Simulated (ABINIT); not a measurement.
# GeSe (Fm-3m) in ABINIT: settings compared

The runs below take GeSe through single point, with PBEsol, PBE.

All numbers are computed with ABINIT 10.8.3 (patched build); they aren't measurements. Logs are shortened: lines on timing, memory, paths and dates and some standing lists are left out, and cuts for length are marked. The log counts tension as positive stress, the text compression.

**1. Starting point**

The structure is cubic, space group Fm-3m (No. 225). The conventional cell has a = 5.617 Å, b = 5.617 Å, c = 5.617 Å, α = 90.00°, β = 90.00°, γ = 90.00°. Around Se (site symmetry m-3m) lie 6 Ge at 2.81 Å. Ge (site symmetry m-3m) is surrounded by 6 Se at 2.81 Å.

Measurements of this composition are mostly on another form, of space group No. 62.

**2. Single point, PBEsol**

Input file run.abi:

```
# Pseudopotentials
pp_dirpath "./"
pseudos "Se.upf, Ge.upf"

# Structure
acell 3*1.0
rprim
     0.0000000000     5.3072082420     5.3072082420
     5.3072082420     0.0000000000     5.3072082420
     5.3072082420     5.3072082420     0.0000000000
ntypat 2
znucl 34 32
natom 2
typat 1 2
xred
     0.5000000000     0.5000000000     0.5000000000
     0.0000000000     0.0000000000     0.0000000000

# Plane-wave basis
ecut 39.0

# k points
kptopt 1
ngkpt 6 6 6
nshiftk 1
shiftk 0.0 0.0 0.0

# Exchange and correlation
ixc -116133

# Bands and occupations
nband 19
occopt 3
tsmear 0.05 eV

# SCF cycle
nstep 100
tolvrs 1.0e-10

# Output
iomode 3
prtwf 0
prtden 0
prteig 0
prtebands 0
enunit 2
```

Potentials or basis: PseudoDojo NC SR PBEsol v0.4.1 standard.

Run with:

```sh
$ abinit run.abi > log 2>&1
```

run.abo:

```text
.Version 10.8.3 of ABINIT
 Symmetries : space group Fm -3 m (#225); Bravais cF (face-center cubic)
================================================================================
 Values of the parameters that define the memory need of the present run
     intxc =       0    ionmov =       0      iscf =       7    lmnmax =       6
     lnmax =       6     mgfft =      45  mpssoang =       3    mqgrid =    3001
     natom =       2  nloc_mem =       1    nspden =       1   nspinor =       1
    nsppol =       1      nsym =      48    n1xccc =    2501    ntypat =       2
    occopt =       3   xclevel =       2
       mpw =        3498          nfft =       91125          nkpt =          16
================================================================================
================================================================================

--------------------------------------------------------------------------------
------------- Echo of variables that govern the present computation ------------
--------------------------------------------------------------------------------
 -outvars: echo values of preprocessed input variables --------
            acell      1.0000000000E+00  1.0000000000E+00  1.0000000000E+00 Bohr
              amu      7.89600000E+01  7.26100000E+01
             ecut      3.90000000E+01 Hartree
           enunit           2
              ixc     -116133
         kptrlatt        6    0    0      0    6    0      0    0    6
          kptrlen      4.50331552E+01
            natom           2
            nband          19
            ngfft          45      45      45
             nkpt          16
            nstep         100
             nsym          48
           ntypat           2
           occopt           3
           prtden           0
        prtebands           0
           prteig           0
            prtwf           0
            rprim      0.0000000000E+00  5.3072082420E+00  5.3072082420E+00
                       5.3072082420E+00  0.0000000000E+00  5.3072082420E+00
                       5.3072082420E+00  5.3072082420E+00  0.0000000000E+00
          spgroup         225
           tolvrs      1.00000000E-10
           tsmear      1.83746611E-03 Hartree
            typat      1  2
           xangst      2.8084536533E+00  2.8084536533E+00  2.8084536533E+00
                       0.0000000000E+00  0.0000000000E+00  0.0000000000E+00
            xcart      5.3072082420E+00  5.3072082420E+00  5.3072082420E+00
                       0.0000000000E+00  0.0000000000E+00  0.0000000000E+00
             xred      5.0000000000E-01  5.0000000000E-01  5.0000000000E-01
                       0.0000000000E+00  0.0000000000E+00  0.0000000000E+00
            znucl       34.00000   32.00000

================================================================================

 chkinp: Checking input parameters for consistency.

================================================================================
== DATASET  1 ==================================================================

--- !DatasetInfo
iteration_state: {dtset: 1, }
dimensions: {natom: 2, nkpt: 16, mband: 19, nsppol: 1, nspinor: 1, nspden: 1, mpw: 3498, }
cutoff_energies: {ecut:  39.0, pawecutdg:  -1.0, }
electrons: {nelect:   3.00000000E+01, charge:   0.00000000E+00, occopt:   3.00000000E+00, tsmear:   1.83746611E-03, }
meta: {optdriver: 0, ionmov: 0, optcell: 0, iscf: 7, paral_kgb: 0, }
...

 Real(R)+Recip(G) space primitive vectors, cartesian coordinates (Bohr,Bohr^-1):
 R(1)=  0.0000000  5.3072082  5.3072082  G(1)= -0.0942115  0.0942115  0.0942115
 R(2)=  5.3072082  0.0000000  5.3072082  G(2)=  0.0942115 -0.0942115  0.0942115
 R(3)=  5.3072082  5.3072082  0.0000000  G(3)=  0.0942115  0.0942115 -0.0942115
 Unit cell volume ucvol=  2.9897053E+02 bohr^3
 Angles (23,13,12)=  6.00000000E+01  6.00000000E+01  6.00000000E+01 degrees

 getcut: wavevector=  0.0000  0.0000  0.0000  ngfft=  45  45  45
         ecut(hartree)=     39.000   => boxcut(ratio)=   2.08533

--- Pseudopotential description ------------------------------------------------
- pspini: atom type   1  psp file is ./Se.upf
12 -116133 2 -1 1198                          pspcod,pspxc,lmax,lloc,mmax
     nproj     2     2     2

- pspini: atom type   2  psp file is ./Ge.upf
12 -116133 2 -1 1560                          pspcod,pspxc,lmax,lloc,mmax
     nproj     2     2     2

   1.80138395E+03                                ecore*ucvol(ha*bohr**3)
--------------------------------------------------------------------------------

================================================================================

--- !BeginCycle
iteration_state: {dtset: 1, }
solver: {iscf: 7, nstep: 100, nline: 4, wfoptalg: 0, }
tolerances: {tolvrs: 1.00E-10, }
...

     iter   Etot(hartree)      deltaE(h)  residm     vres2
 ETOT  1  -208.82320328511    -2.088E+02 8.252E-01 2.444E+02
 ETOT  2  -210.30207070008    -1.479E+00 6.498E-02 2.218E+02
 ETOT  3  -210.32567031997    -2.360E-02 3.760E-03 2.481E+01
 ETOT  4  -210.32817474368    -2.504E-03 6.263E-04 5.318E+00
 ETOT  5  -210.32872190616    -5.472E-04 2.765E-04 4.114E-01
 ETOT  6  -210.32877473432    -5.283E-05 4.628E-05 4.171E-03
 ETOT  7  -210.32877526677    -5.324E-07 5.307E-05 3.294E-05
 ETOT  8  -210.32877527056    -3.784E-09 1.777E-05 9.112E-06
 ETOT  9  -210.32877527179    -1.231E-09 1.821E-05 2.327E-08
 ETOT 10  -210.32877527179    -5.031E-12 6.786E-06 1.291E-11

 At SCF step   10       vres2   =  1.29E-11 < tolvrs=  1.00E-10 =>converged.

 Cartesian components of stress tensor (hartree/bohr^3)
  sigma(1 1)=  8.11621663E-05  sigma(3 2)=  0.00000000E+00
  sigma(2 2)=  8.11621663E-05  sigma(3 1)=  0.00000000E+00
  sigma(3 3)=  8.11621663E-05  sigma(2 1)=  0.00000000E+00

--- !ResultsGS
iteration_state: {dtset: 1, }
comment   : Summary of ground state results
lattice_vectors:
- [  0.0000000,   5.3072082,   5.3072082, ]
- [  5.3072082,   0.0000000,   5.3072082, ]
- [  5.3072082,   5.3072082,   0.0000000, ]
lattice_lengths: [   7.50553,    7.50553,    7.50553, ]
lattice_angles: [ 60.000,  60.000,  60.000, ] # degrees, (23, 13, 12)
lattice_volume:   2.9897053E+02
convergence: {deltae: -5.031E-12, res2:  1.291E-11, residm:  6.786E-06, diffor: null, }
etotal    :  -2.10328775E+02
entropy   :   0.00000000E+00
fermie    :   1.81120087E-01
cartesian_stress_tensor: # hartree/bohr^3
- [  8.11621663E-05,   0.00000000E+00,   0.00000000E+00, ]
- [  0.00000000E+00,   8.11621663E-05,   0.00000000E+00, ]
- [  0.00000000E+00,   0.00000000E+00,   8.11621663E-05, ]
pressure_GPa:  -2.3879E+00
xred      :
- [  5.0000E-01,   5.0000E-01,   5.0000E-01, Se]
- [  0.0000E+00,   0.0000E+00,   0.0000E+00, Ge]
cartesian_forces: # hartree/bohr
- [ -0.00000000E+00,  -0.00000000E+00,  -0.00000000E+00, ]
- [ -0.00000000E+00,  -0.00000000E+00,  -0.00000000E+00, ]
force_length_stats: {min:   0.00000000E+00, max:   0.00000000E+00, mean:   0.00000000E+00, }
...

 Integrated electronic density in atomic spheres:
 ------------------------------------------------
 Atom  Sphere_radius  Integrated_density
    1        2.00000         13.18997416
    2        2.00000         11.39601884
================================================================================

 ----iterations are completed or convergence reached----

 Mean square residual over all n,k,spin=   23.566E-09; max=  67.863E-07
 reduced coordinates (array xred) for    2 atoms
       0.500000000000      0.500000000000      0.500000000000
       0.000000000000      0.000000000000      0.000000000000
 rms dE/dt=  0.0000E+00; max dE/dt=  0.0000E+00; dE/dt below (all hartree)
    1       0.000000000000      0.000000000000      0.000000000000
    2       0.000000000000      0.000000000000      0.000000000000

 cartesian coordinates (angstrom) at end:
    1      2.80845365327769     2.80845365327769     2.80845365327769
    2      0.00000000000000     0.00000000000000     0.00000000000000

 cartesian forces (hartree/bohr) at end:
    1     -0.00000000000000    -0.00000000000000    -0.00000000000000
    2     -0.00000000000000    -0.00000000000000    -0.00000000000000
 frms,max,avg= 0.0000000E+00 0.0000000E+00   0.000E+00  0.000E+00  0.000E+00 h/b

 cartesian forces (eV/Angstrom) at end:
    1     -0.00000000000000    -0.00000000000000    -0.00000000000000
    2     -0.00000000000000    -0.00000000000000    -0.00000000000000
 frms,max,avg= 0.0000000E+00 0.0000000E+00   0.000E+00  0.000E+00  0.000E+00 e/A
 length scales=  1.000000000000  1.000000000000  1.000000000000 bohr
              =  0.529177210544  0.529177210544  0.529177210544 angstroms
 Fermi (or HOMO) energy (hartree) =   0.18112   Average Vxc (hartree)=  -0.39704
 Eigenvalues (hartree) for nkpt=  16  k points:
 kpt#   1, nband= 19, wtk=  0.00463, kpt=  0.0000  0.0000  0.0000 (reduced coord)
  -1.59016   -1.59016   -1.59015   -1.59015   -1.59015   -0.74495   -0.74495   -0.74495
  -0.74491   -0.74491   -0.36970   -0.02335    0.09414    0.09414    0.09414    0.32853
   0.32853    0.32853    0.39704
      occupation numbers for kpt#   1
   2.00000    2.00000    2.00000    2.00000    2.00000    2.00000    2.00000    2.00000
   2.00000    2.00000    2.00000    2.00000    2.00000    2.00000    2.00000    0.00000
   0.00000    0.00000    0.00000
 prteigrs : prtvol=0 or 1, do not print more k-points.

 Fermi (or HOMO) energy (eV) =   4.92853   Average Vxc (eV)= -10.80396
 Eigenvalues (   eV  ) for nkpt=  16  k points:
 kpt#   1, nband= 19, wtk=  0.00463, kpt=  0.0000  0.0000  0.0000 (reduced coord)
 -43.27046  -43.27046  -43.27022  -43.27022  -43.27022  -20.27114  -20.27114  -20.27114
 -20.26999  -20.26999  -10.06017   -0.63531    2.56177    2.56177    2.56177    8.93976
   8.93976    8.93976   10.80392
 prteigrs : prtvol=0 or 1, do not print more k-points.

--- !EnergyTerms
iteration_state     : {dtset: 1, }
comment             : Components of total free energy in Hartree
kinetic             :  1.45356106666969E+02
hartree             :  5.77176297838441E+01
xc                  : -4.55264321758710E+01
Ewald energy        : -1.20616992642546E+02
psp_core            :  6.02528935480891E+00
local_psp           : -1.53494715267672E+02
non_local_psp       : -9.97896102022310E+01
internal            : -2.10328724482697E+02
'-kT*entropy'       : -5.07890958377516E-05
total_energy        : -2.10328775271793E+02
total_energy_eV     : -5.72333754256490E+03
band_energy         : -2.38576497874964E+01
...

 Cartesian components of stress tensor (hartree/bohr^3)
  sigma(1 1)=  8.11621663E-05  sigma(3 2)=  0.00000000E+00
  sigma(2 2)=  8.11621663E-05  sigma(3 1)=  0.00000000E+00
  sigma(3 3)=  8.11621663E-05  sigma(2 1)=  0.00000000E+00

-Cartesian components of stress tensor (GPa)         [Pressure= -2.3879E+00 GPa]
- sigma(1 1)=  2.38787337E+00  sigma(3 2)=  0.00000000E+00
- sigma(2 2)=  2.38787337E+00  sigma(3 1)=  0.00000000E+00
- sigma(3 3)=  2.38787337E+00  sigma(2 1)=  0.00000000E+00

== END DATASET(S) ==============================================================
================================================================================

 -outvars: echo values of variables after computation  --------
            acell      1.0000000000E+00  1.0000000000E+00  1.0000000000E+00 Bohr
           etotal     -2.1032877527E+02
            fcart     -0.0000000000E+00 -0.0000000000E+00 -0.0000000000E+00
                      -0.0000000000E+00 -0.0000000000E+00 -0.0000000000E+00
            rprim      0.0000000000E+00  5.3072082420E+00  5.3072082420E+00
                       5.3072082420E+00  0.0000000000E+00  5.3072082420E+00
                       5.3072082420E+00  5.3072082420E+00  0.0000000000E+00
           strten      8.1162166285E-05  8.1162166285E-05  8.1162166285E-05
                       0.0000000000E+00  0.0000000000E+00  0.0000000000E+00
           xangst      2.8084536533E+00  2.8084536533E+00  2.8084536533E+00
                       0.0000000000E+00  0.0000000000E+00  0.0000000000E+00
             xred      5.0000000000E-01  5.0000000000E-01  5.0000000000E-01
                       0.0000000000E+00  0.0000000000E+00  0.0000000000E+00
 Calculation completed.
```

Run time: 32 s. Hardware: 1 thread of Arm Neoverse V2, shared host; peak memory 0.09 GiB.

What came out:

- Free energy: -5723.3375 eV
- Pressure: -2.4 GPa
- Band gap on the k mesh: 0.20 eV, direct
- Valence electrons inside the program's atomic spheres: Se 13.19; Ge 11.40

Levels at points of the mesh, in eV from the valence-band top:
```csv
k point,band 13,band 14,band 15,band 16,band 17,band 18
"(0.00, 0.00, 0.00)",-2.27,-2.27,-2.27,4.11,4.11,4.11
"(0.50, 0.00, 0.00)",-2.03,-2.03,0.00,0.20,0.65,0.65
"(0.50, 0.50, 0.00)",-6.39,-4.14,-4.14,2.75,5.66,5.66
```

A k mesh can miss the band edges.

**3. Single point, PBE**

Input file run.abi:

```
pp_dirpath "./"
pseudos "Se.GGA_PBE-JTH.xml, Ge.GGA_PBE-JTH.xml"

acell 7.5055258742 7.5055258742 7.5055258742
rprim
     0.0000000000     0.7071067812     0.7071067812
     0.7071067812     0.0000000000     0.7071067812
     0.7071067812     0.7071067812     0.0000000000
ntypat 2
znucl 34 32
natom 2
typat 1 2
xred
     0.5000000000     0.5000000000     0.5000000000
     0.0000000000     0.0000000000     0.0000000000

ecut 16.0
pawecutdg 32.0
pawxcdev 0

kptopt 1
ngkpt 6 6 6
nshiftk 1
shiftk 0.0 0.0 0.0

ixc 11

nband 14
occopt 3
tsmear 0.00183747

nstep 100
tolvrs 1.0e-9

iomode 3
prtwf 0
prteig 0
prtebands 0
enunit 2
prtvol 2
prtden 1
prtvha 1
prtvclmb 1
prtpot 1
```

Potentials or basis: JTH PAW PBE v2.0.

Run with:

```sh
$ abinit run.abi > log 2>&1
```

Wall time 6.5 s (1 thread of Intel Xeon 6975P-C (Granite Rapids), shared host); peak memory 0.1 GiB.

It converged, with:

| Quantity | Value |
| --- | --- |
| Free energy | -2861.8907 eV |
| Band gap on the k mesh | 0.15 eV, direct |
| Valence electrons inside the program's atomic spheres | Se 3.91; Ge 12.05 |

Levels at points of the mesh, in eV from the valence-band top:
```csv
k point,band 7,band 8,band 9,band 10,band 11,band 12,band 13,band 14
"(0.00, 0.00, 0.00)",-5.52,-2.35,-2.35,-2.35,4.08,4.08,4.08,6.00
"(0.50, 0.00, 0.00)",-9.55,-2.09,-2.09,0.00,0.15,0.60,0.60,9.43
"(0.50, 0.50, 0.00)",-7.38,-6.42,-4.20,-4.20,2.81,5.61,5.61,6.91
```

Caveat: the cutoff is too short for stress, so the log's stress isn't used.
